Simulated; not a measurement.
The calculation used DFT PBE, scalar-relativistic, plane waves, PAW. All cells share a 420 eV cutoff and Γ-centred k meshes spaced at most about 0.3 Å⁻¹ (about 0.25 or finer for metals, 2π included). No spin polarisation.

Temperature and zero-point effects are left out.

Compare these two cells of SiRu, each relaxed at this level.

A.

```
CELL_PARAMETERS angstrom
2.93652 0.00000 0.00000
0.00000 2.93652 0.00000
0.00000 0.00000 2.93652
ATOMIC_POSITIONS crystal
Si 0.50000 0.50000 0.50000
Ru 0.00000 0.00000 0.00000
```

B.

```
CELL_PARAMETERS angstrom
4.73636 0.00000 0.00000
0.00000 4.73636 0.00000
0.00000 0.00000 4.73636
ATOMIC_POSITIONS crystal
Si 0.16250 0.33750 0.66250
Si 0.33750 0.66250 0.16250
Si 0.66250 0.16250 0.33750
Si 0.83750 0.83750 0.83750
Ru 0.87094 0.62906 0.37094
Ru 0.62906 0.37094 0.87094
Ru 0.37094 0.87094 0.62906
Ru 0.12906 0.12906 0.12906
```

Task: Which would you expect to be lower, and how large is the difference?

Result: They are level within the accuracy (6 meV/atom apart, with B the lower in these runs). A has the caesium chloride type, space group Pm-3m (No. 221), 12.7 Å³/atom and no gap on its mesh; B has the FeSi (B20) type, space group P2_13 (No. 198), 13.3 Å³/atom and a gap of 0.23 eV. Counting Si atoms around Ru (those within 1.25 times the shortest such distance or 1.15 times the sum of covalent radii; a plus sign parts nearer from farther groups), A has Ru 8 and B has Ru 4+3. In A, Si has 8 Ru at 2.54 Å and 6 Si at 2.94 Å; around Ru lie 8 Si at 2.54 Å and 6 Ru at 2.94 Å. In B, Si has 4 Ru at 2.39–2.43 Å, 3 Ru at 2.72 Å and 6 Si at 2.94 Å; around Ru lie 4 Si at 2.39–2.43 Å, 3 Si at 2.72 Å and 6 Ru at 2.90 Å. Origin: A, reached from a Materials Project cell, among other starts; B, reached from a Materials Project cell. Shaken at random and relaxed again, B came back. Checks on A: no imaginary mode at Γ (other wave vectors untested). Checks on B: no imaginary mode at Γ (other wave vectors untested).

For metals, differences of a few meV/atom aren't resolved. Kohn–Sham gaps at this level usually fall short of measured ones.
